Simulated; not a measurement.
## Light or heavy electrons for an n-channel?

Plane-wave DFT, PBE, scalar-relativistic PAW potentials, cutoff 420 eV, no spin-orbit coupling; no spin polarisation. Relaxed crystals whose conduction band edge is a single valley at Γ; masses by central differences along the Cartesian axes of the standard setting.

| crystal | gap (eV) | gap kind | m_x | m_y | m_z (mₑ) |
| --- | --- | --- | --- | --- | --- |
| InP (F-43m) | 0.44 | direct | 0.039 | 0.039 | 0.039 |
| Si₃N₄ (P6_3/m) | 4.25 | indirect | 1.46 | 1.46 | 0.218 |
| Ga₂O₃ (C2/m) | 2.01 | indirect | 0.22 | 0.231 | 0.211 |
| ZrO₂ (P4_2/nmc) | 4.03 | indirect | 0.613 | 0.613 | 2.3 |
| Ga₂Se₃ (Cc) | 1.04 | direct | 0.16 | 0.162 | 0.124 |
| AlN (P6_3mc) | 4.03 | direct | 0.296 | 0.296 | 0.282 |

Q: Take a film 3 nm thick, normal along z, current along x, at 300 K. Work out the injection velocity, the density-of-states capacitance and the confinement shift.

A: For a non-degenerate gas v_T = √(2k_BT/πm_x) = 5.38×10⁶ cm/s ÷ √(m_x/mₑ); one valley with both spins has C_Q = e²√(m_x m_y)/πħ² = 66.9 μF/cm² × √(m_x m_y)/mₑ; hard walls lift the first subband by ħ²π²/(2m_z t²) = 376 meV nm² ÷ (t² m_z/mₑ).
| crystal | v_T (10⁷ cm/s) | C_Q (μF/cm²) | shift (meV) |
| --- | --- | --- | --- |
| InP (F-43m) | 2.72 | 2.6 | 1071 |
| Si₃N₄ (P6_3/m) | 0.45 | 97.7 | 192 |
| Ga₂O₃ (C2/m) | 1.15 | 15.1 | 198 |
| ZrO₂ (P4_2/nmc) | 0.69 | 41.0 | 18 |
| Ga₂Se₃ (Cc) | 1.34 | 10.8 | 337 |
| AlN (P6_3mc) | 0.99 | 19.8 | 148 |

Q: With a gate oxide of 1 nm equivalent thickness (3.45 μF/cm²), which gives the most current per gate overdrive in the ballistic limit?

A: The gate capacitance is the series value C_G = 1/(1/C_ox + 1/C_Q), and the current goes as C_G v_T: InP (F-43m) 1.00, Ga₂Se₃ (Cc) 0.87, Ga₂O₃ (C2/m) 0.80, AlN (P6_3mc) 0.72, ZrO₂ (P4_2/nmc) 0.54, Si₃N₄ (P6_3/m) 0.37 (relative). For an isotropic mass C_G v_T peaks where C_Q = C_ox, at about 0.05 mₑ. The lightest mass wins here, since its C_Q of 2.6 μF/cm² costs less than its speed gains. C_Q is the degenerate value and v_T the non-degenerate one; at high drain bias only forward-going states fill, which halves C_Q, while degeneracy raises the velocity, so values within about 10 % of each other aren't ranked. Scattering and the charge centroid are left out, and so are side valleys, which confinement lifts less and can make the lowest. Members with gaps over 3 eV here are hard to dope and contact. In oxides whose conduction band is of d states, electrons tend to self-trap as polarons, and the band mass says little. Where the shift is under 25 meV (ZrO₂ (P4_2/nmc)) higher subbands (the second lies three shifts above the first) fill in part at 300 K, so C_Q is larger than given. Where the shift is over a third of the gap (InP (F-43m)) the band isn't parabolic that far up, so the true shift is smaller and the mass larger. Semilocal functionals give gaps too small and so, as a rule, masses too light.

Cost: about 30 core-minutes for the runs cited, on Arm Neoverse V1, Intel Xeon Processor @ 2.50GHz (Skylake/Cascade Lake), Intel Xeon Platinum 8488C (Sapphire Rapids) and other processors (shared hosts).